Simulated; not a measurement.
TiBr2:

```
Br Ti
1.0
     3.62900    0.00000    0.00000
    -1.81450    3.14281    0.00000
     0.00000    0.00000    6.49200
Br Ti
2 1
Direct
  0.66667 0.33333 0.75000
  0.33333 0.66667 0.25000
  0.00000 0.00000 0.00000
```

```yaml
Program: an electronic-structure code
Task: single point
Functional: PBE
Potentials_or_basis: all-electron LAPW, scalar-relativistic
Cutoff: 242 eV (chosen from the basis error)
Basis_error_allowed: 0.001 eV/atom
k_mesh: 8 × 8 × 4
Occupations: fermi-dirac, width 0.05 eV
Spin: no spin polarisation
```

On this cell: pressure -0.9 GPa; largest force 0.110 eV/Å; band gap on the k mesh none (metal or under the smearing width).

The same run follows on a disturbed copy (atoms moved at random, drawn with an rms of 0.05 Å):

```
Br Ti
1.0
     3.62900    0.00000    0.00000
    -1.81450    3.14281    0.00000
     0.00000    0.00000    6.49200
Br Ti
2 1
Direct
  0.68035 0.33702 0.74900
  0.32742 0.64775 0.25329
  0.00309 0.99564 0.99782
```

Question: What does the disturbed cell give?

Answer: The energy (extrapolated to zero smearing) moves by +4.3 meV/atom; pressure -1.3 GPa; largest force 0.344 eV/Å; band gap on the k mesh none (metal or under the smearing width).

Forces in eV/Å, atoms in the order of the input:
```
Br  -0.085 -0.101  0.094
Br   0.024  0.161 -0.303
Ti   0.062 -0.060  0.209
```

Stress tensor (GPa, compression positive):
```
-2.54 -0.17  0.36
-0.17 -1.75  0.88
 0.36  0.88  0.41
```

Caveats: the cell's inner coordinates are idealised or old, which leaves forces on the atoms; semilocal functionals often make such compounds metallic where correlation or magnetic order opens a gap, which also shifts bond lengths; this functional lacks dispersion, which binds the layers, so the pressure and a relaxed spacing across them are unreliable (some runs).

Run times: of two timed runs behind this (PBE single point; inputs of 3 atoms), the shorter took 21 s of wall time and the longer 1.8 min, on 2 threads of Intel Xeon at 2.5 GHz (Skylake/Cascade Lake). Launch command: `dft run input.yaml --threads 2 --pin off --max-ram 6144MiB --backend cpu --events-out ev --progress --plain --runs-dir out`. The hosts were shared, and the program was a development build.
